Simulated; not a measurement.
**PbO (Litharge): single point with PBE**

Crystal: PbO (Litharge).

```
Pb O
1.0
     3.99000    0.00000    0.00000
     0.00000    3.99000    0.00000
     0.00000    0.00000    5.01000
Pb O
2 2
Direct
  0.50000 0.00000 0.76000
  0.00000 0.50000 0.24000
  0.50000 0.50000 0.00000
  0.00000 0.00000 0.00000
```

```
Program             : unnamed code
Task                : single point
Functional          : PBE
Potentials or basis : built-in PAW
Cutoff              : 420 eV (not typed: the program's choice for these potentials)
k mesh              : 7 × 7 × 6
Occupations         : gaussian, width 0.011 eV
Spin                : no spin polarisation
```

| Item | Value |
| --- | --- |
| Pressure | 3.0 GPa |
| Largest force | 0.010 eV/Å |
| Band gap on the k mesh | 1.41 eV, indirect (least direct gap 2.39 eV) |

Forces in eV/Å, atoms in the order of the input:
```
Pb   0.000  0.000  0.010
Pb   0.000  0.000 -0.010
O    0.000  0.000  0.000
O    0.000  0.000  0.000
```

Stress tensor (GPa, compression positive):
```
3.36 0.00 0.00
0.00 3.36 0.00
0.00 0.00 2.21
```

Levels at points of the mesh, in eV from the valence-band top:
| k point | band 16 | band 17 | band 18 | band 19 | band 20 | band 21 | band 22 | band 23 | band 24 |
| --- | --- | --- | --- | --- | --- | --- | --- | --- | --- |
| (0.00, 0.00, 0.00) | -4.16 | -1.65 | -1.57 | -1.57 | 0.00 | 2.43 | 5.54 | 5.54 | 5.61 |
| (0.00, 0.00, -0.50) | -3.99 | -1.69 | -1.60 | -1.60 | -0.94 | 2.06 | 3.94 | 3.94 | 4.23 |

It took 4.9 s on 2 threads of Intel(R) Xeon(R) Processor @ 2.50GHz (Skylake/Cascade Lake), with other jobs on the host, peak memory 0.39 GiB.

Caveat: odd divisions of the mesh miss points on the zone boundary, where band edges often lie, so the gap on the mesh can be too wide; the pressure holds a Pulay correction of +0.3 GPa for the finite cutoff; spin-orbit coupling is left out, which as a rule narrows the gap of such compounds by several tenths of an eV. A k mesh can miss the band edges.
